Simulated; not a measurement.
**Scaling over threads: PBE molecular dynamics, NbRh (P4/mmm)**

Program: an electronic-structure code. No other job shared the machine, and each run was timed once from launch to exit. Hardware: an Arm Neoverse N1 node (56 of its 64 cores, memory capped at 64 GiB). Times and memory are rounded to two significant figures, and ratios are formed from the unrounded values. A row is a single run, so small differences between rows aren't established. Precision is the program's default, which can work at lower precision in parts of a run.

Commands are shown without the flags for output files and display.

The folder soft_1 holds one of the program's own sets of PAW files, generated with PBE and used with every functional where the input names it.

| Item | Value |
| --- | --- |
| atoms | 2 |
| valence electrons | 30 |
| cell volume | 31.67 Å³ |
| cutoff (chosen by the program) | 420 eV |
| k mesh | 11×11×9 |
| k points solved | 545 |
| symmetry operations used (translations within a supercell counted) | 1 |
| plane waves at Γ | 625 |
| dense FFT grid | 20×20×27 |
| bands at the start | 19 |
| spin | none |
| first density | superposed atoms |

The input file:

```yaml
crystal:
  lattice:
    - [2.856671, 0.000000, 0.000000]
    - [0.000000, 2.856671, 0.000000]
    - [0.000000, 0.000000, 3.880372]
  atoms:
    - { symbol: Nb, position: [0.000000, 0.000000, 0.000000] }
    - { symbol: Rh, position: [0.500000, 0.500000, 0.500000] }
kpoints:
  mp_grid: { grid: [11, 11, 9] }
hamiltonian:
  xc: pbe
  pseudopotentials: { paw: { folder: soft_1 } }
scf:
  occupations: { method: fermi_dirac, width: 0.05 }
md: { ensemble: nvt_langevin, temperature: 1200, timestep: 1.0, n_steps: 20, initial_velocities: maxwell_boltzmann, seed: 1 }
```

Commands:

```bash
taskset -c 8-63 dft run input.yaml --threads 4 --backend cpu --max-ram 64GiB
taskset -c 8-63 dft run input.yaml --threads 16 --backend cpu --max-ram 64GiB
taskset -c 8-63 dft run input.yaml --threads 28 --backend cpu --max-ram 64GiB
taskset -c 8-63 dft run input.yaml --threads 42 --backend cpu --max-ram 64GiB
taskset -c 8-63 dft run input.yaml --backend cpu --max-ram 64GiB
```

```
threads  wall time  speed-up  efficiency  SCF clock  outside it  CPU time  SCF iterations  peak memory (GiB)  workers pinned  steps logged          remarks
      4    2.5 min       1.0       100 %    2.5 min      0.67 s   9.7 min              93               0.84              no            21  workers unbound
     16       41 s       3.6        91 %       40 s      0.59 s    10 min              93               0.98              no            21  workers unbound
     28       25 s       5.8        83 %       25 s      0.57 s    11 min              93                1.1             yes            21                 
     56       16 s       9.0        64 %       16 s      0.63 s    12 min              93                1.4             yes            21
```

The SCF clock is the program's own. It runs from the start of the first SCF loop to the final result and holds forces, stress, later SCFs and response steps. Outside it lie start-up, exit and the set-up ahead of the first loop, which depends on the cell and the method.

SCF iterations are those that the program logged, summed over all steps and exchange cycles of a run; an SCF made in search of a lower state can go uncounted. Steps are those that the program logged, the start of a trajectory included. For molecular dynamics the program switches the space group off, so only time reversal reduces the mesh.

«workers unbound»: the program didn't bind its workers to cores in this run.

Speed-up and efficiency count from the run on 4 threads. What limits the scaling wasn't traced.

The workers were bound to cores in some of these runs and not in others, so the runs aren't quite one series.

Task: What is the wall time on 42 threads?

Result: It took 19 s, a speed-up of 7.7 and an efficiency of 74 %, with 11 min of CPU time. Its workers were bound to cores, unlike those of the run on 4 threads.
